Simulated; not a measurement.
# LiVS2 (C2/m): equation of state

One table from this session's results is given with a row withheld; the runs are named, their logs left out.

Program: an electronic-structure code. Level of theory: DFT PBE+U (U_eff = 3.2 eV on V 3d), scalar-relativistic, plane waves, PAW. These are calculated values, not measurements.

## Starting point

It takes space group C2/m (No. 12, monoclinic). The conventional cell has a = 6.103 Å, b = 3.563 Å, c = 6.128 Å, α = 90.00°, β = 90.03°, γ = 90.00°. Around Li (site symmetry 2/m) lie 6 S at 2.62 to 2.64 Å. V (site symmetry 2/m) has 6 S at 2.48 to 2.49 Å as nearest neighbours. Around S (site symmetry m) lie 3 V at 2.48 to 2.49 Å and 3 Li at 2.62 to 2.64 Å.

The space group C2/m holds at a tolerance of 0.01 Å; at 0.001 Å the coordinates give P-1. Cell or atoms stand a little off a more symmetric structure (P-3m1 at a tolerance of 0.3 Å), so results at this geometry aren't those of that ideal crystal.

Coordinates:

```cif
data_structure
_symmetry_space_group_name_H-M 'P 1'
_symmetry_Int_Tables_number 1
_cell_length_a 7.0741
_cell_length_b 7.0713
_cell_length_c 7.0731
_cell_angle_alpha 150.824
_cell_angle_beta 128.884
_cell_angle_gamma 59.915
_cell_volume 133.24
loop_
_atom_site_label
_atom_site_type_symbol
_atom_site_fract_x
_atom_site_fract_y
_atom_site_fract_z
_atom_site_occupancy
Li1 Li 0.25000 0.25000 0.00000 1
V1 V 0.00000 0.00000 0.00000 1
S1 S 0.44841 0.11634 0.33450 1
S2 S 0.55159 0.88366 0.66550 1
Li2 Li 0.75000 0.75000 0.00000 1
V2 V 0.50000 0.50000 0.00000 1
S3 S 0.94841 0.61634 0.33450 1
S4 S 0.05159 0.38366 0.66550 1
```

This cell comes from an earlier session at PBE+U (U_eff = 3.2 eV on V 3d): 16.655 Å³/atom at 0.01 GPa, on a 8×8×8 mesh. The large moments point both ways and cancel.

Volume factors to run: 0.980, 1.020, 0.960, 1.040.

Set-up of the first run:

Input file input.yaml:

```yaml
crystal:
  lattice:
    - [-1.7676706902, 3.0318210118, 6.0874582077]
    - [1.7675140113, -3.0286479546, 6.085815777]
    - [1.7711148489, 3.0306364406, -6.0858613021]
  atoms:
    - { symbol: Li, position: [0.2499993929, 0.2500005312, -9.602e-07] }
    - { symbol: V, position: [0.0, 0.0, 0.0], spin: 1.98 }
    - { symbol: S, position: [0.4484053615, 0.1163404455, 0.3344982568] }
    - { symbol: S, position: [0.5515946385, 0.8836595545, 0.6655017432] }
    - { symbol: Li, position: [0.7500006071, 0.7499994688, 9.602e-07] }
    - { symbol: V, position: [0.5, 0.5, 0.0], spin: -1.98 }
    - { symbol: S, position: [0.9484058354, 0.6163404431, 0.3344986467] }
    - { symbol: S, position: [1.0515941646, 1.3836595569, 0.6655013533] }
basis:
  ecutwfc: 420
  ecutrho_ratio: 4
kpoints:
  mp_grid: { grid: [8, 8, 8] }
hamiltonian:
  xc: pbe
  hubbard:
    sites:
      - { species: V, l: d, u_eff: 3.25, starting_ns: start.occupation_matrices }
    ns_hold: { iters: 6 }
scf:
  occupations: { method: gaussian, width: 0.05 }
  lower_state_search: "off"
output:
  forces: true
  stress: true
  eigenvalues: true
  populations: true
magnetization:
  spin_polarized: true
relax:
  f_tol: 0.01
  max_steps: 40
  cell: { stress_tol: 0.1, fix: [volume] }
```

start.occupation_matrices holds the open shells' occupation matrices from the neighbouring geometry.

On the command line:

```sh
$ dft run input.yaml --threads 4 --pin off --max-ram 10240MiB --backend cpu --events-out ev --progress --plain --runs-dir out
```

Steps of the session up to this table: Scaling the volume by 0.980; Volume × 1.020; Scaling the volume by 0.960; At 1.040 of the relaxed volume.

One of the session's tables, all rows but one given; the rest of the session is left out.

It belongs to the step «The fit». 

| volume (Å³/atom) | energy (meV/atom) | pressure (GPa) | gap (eV) | moment of atom 2 (μB) |
| --- | --- | --- | --- | --- |
| 15.989 | 5.12 | 2.55 | 1.12 | 1.77 |
| 16.322 | 1.24 | 1.21 | 1.14 | 1.79 |
| 16.655 | 0.00 | 0.01 | 1.17 | 1.80 |
| 16.988 | ? | ? | ? | ? |
| 17.321 | 4.43 | -2.06 | 1.20 | 1.82 |

Estimate the missing values for volume (Å³/atom) = 16.988.

Worked estimate for «energy (meV/atom)». A straight line through the neighbours (16.655, 0.00) and (17.321, 4.43) gives 0.00 + (4.43 − 0.00) × (16.988 − 16.655) / (17.321 − 16.655) = 2.21; a parabola fitted to 3 rows on both sides gives 1.06.

**Answer.** energy (meV/atom): 1.14; pressure (GPa): -1.08; gap (eV): 1.18; moment of atom 2 (μB): 1.81. In «energy (meV/atom)» the line misses by +1.07 and the parabola by -0.08.

To keep in mind: Warnings in the runs' records: symmetry narrowed by occupation matrices, saved state not lowest.

Cost: 5 of the runs behind this (inputs of 8 atoms) took 75 s to 2.1 min of wall time each (median 2 min), on 4 threads of AMD EPYC 9R45 (Zen 5). The hosts were shared with other jobs. The program was a development build.
